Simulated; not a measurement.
# NbIr under changes of volume

One of the cells (15.684 Å³/atom); the others are scaled copies at fixed shape and fractional positions:

```
Ir Nb
1.0
     2.85035    0.00000    0.00000
     0.00000    2.85035    0.00000
     0.00000    0.00000    3.86100
Ir Nb
1 1
Direct
  0.00000 0.00000 0.00000
  0.50000 0.50000 0.50000
```

- Program: an electronic-structure code
- Functional: PBE
- Potentials or basis: built-in PAW
- Cutoff: 420 eV (not typed: the program's choice for these potentials)
- k mesh: 9 × 9 × 7
- Occupations: fermi-dirac, width 0.05 eV
- Spin: no spin polarisation

```csv
volume (Å³/atom),energy over the lowest point (meV/atom),pressure (GPa)
14.743,99.05,26.4
15.057,54.93,18.9
15.371,24.63,12.2
15.684,6.74,6.2
15.998,0.00,0.8
16.312,?,?
16.625,15.59,-8.4
```

Task: What does the run at 16.312 Å³/atom give?

Result: Energy over the lowest point 3.28 meV/atom; pressure -4.0 GPa.

Worked out: A Birch-Murnaghan fit of order 3 (a polynomial in V^(-2/3)) to the other rows has its minimum at 16.05 Å³/atom with B0 = V·E''(V) = 258 GPa and B' = 4.3 at fixed shape and positions, which overstates the stiffness. It gives 3.29 meV/atom at 16.312 Å³/atom, against the run's 3.28, and -dE/dV = -4.1 GPa, against -4.0.

Energies are extrapolated to zero smearing.

Time and hardware: 7 timed runs behind this (PBE single point; inputs of 2 atoms) took 1.7 to 2.9 s of wall time each (median 1.9 s), on one thread of Intel Xeon at 2.3 GHz. Launch command: `dft run input.yaml --threads 1 --pin off --max-ram 3584MiB --backend cpu --events-out ev --progress --plain --runs-dir out`. The hosts were shared, so the times are rough. The program was a development build.
